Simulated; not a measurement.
## Sn2Ir: enthalpy against pressure

Sn2Ir, Fm-3m, a = 6.347 Å. The structure is a COD entry; whether it is the stable form wasn't checked. The program: PBEsol, PAW, 420 eV, Γ-centred 12×12×12 mesh on 3 atoms, Gaussian smearing 0.10 eV; no spin polarisation. Cell and atoms are relaxed at each pressure, and no other structure is tried, so the rows at high pressure may lie past a change of phase. y is the enthalpy over the state at zero pressure; there V0 = 21.312 Å³/atom. The pressures are the targets, met within 0.04 GPa.

```tsv
P (GPa)	y (eV/atom)
-1.0	-0.1336
0.0	0.0000
1.0	0.1325
4.0	0.5239
12.0	1.5312
25.0	3.0825
50.0	?
90.0	9.9051
```

Q: Fit y = c1 P + c2 P² + c3 P³ to the other rows, say what c1 and c2 mean, and predict the missing value.

A: Least squares on the rows shown. y = 0.13226 P − 0.00040167 P² + 1.7224×10⁻⁶ P³. Since dH/dP = V, c1 is V0: 0.13226 eV/GPa × 160.2 = 21.188 Å³ against 21.312; c2 = −V0/(2B0) gives B0 = 165 GPa, where a Birch–Murnaghan fit to the volumes of the same runs (not shown) gives 126 GPa: a cubic over this range folds the higher terms into c2. Above P = −c2/(3 c3) = 78 GPa the cubic's slope, the volume, would rise with pressure, so the form fails there. At P = 50.0 the fit asked for gives 5.8241 eV/atom. The run gave 5.8540 eV/atom, so the fit is 0.0299 eV/atom too low, 0.3 % of the span of the series, against an rms of 0.0008 eV/atom on the fitted rows. With a term in P⁴ added, a fit to the same known rows predicts 5.8922 eV/atom, which misses by about as much or more on the other side: the known rows don't fix the higher terms.

Spin–orbit coupling is left out, which can shift energies with elements as heavy as these.

Run times: 8 of the runs behind this (inputs of 3 atoms) took 17 to 57 s of wall time each (median 21 s), on one thread of Arm Neoverse N1 or Arm Neoverse V2. Among them: PBEsol cell relaxation, 57 s. Launch command of the longest: `dft run input.yaml --threads 1 --pin off --max-ram 1331MiB --backend cpu --events-out ev --progress --plain --runs-dir out`. The hosts were shared, and the program was a development build.
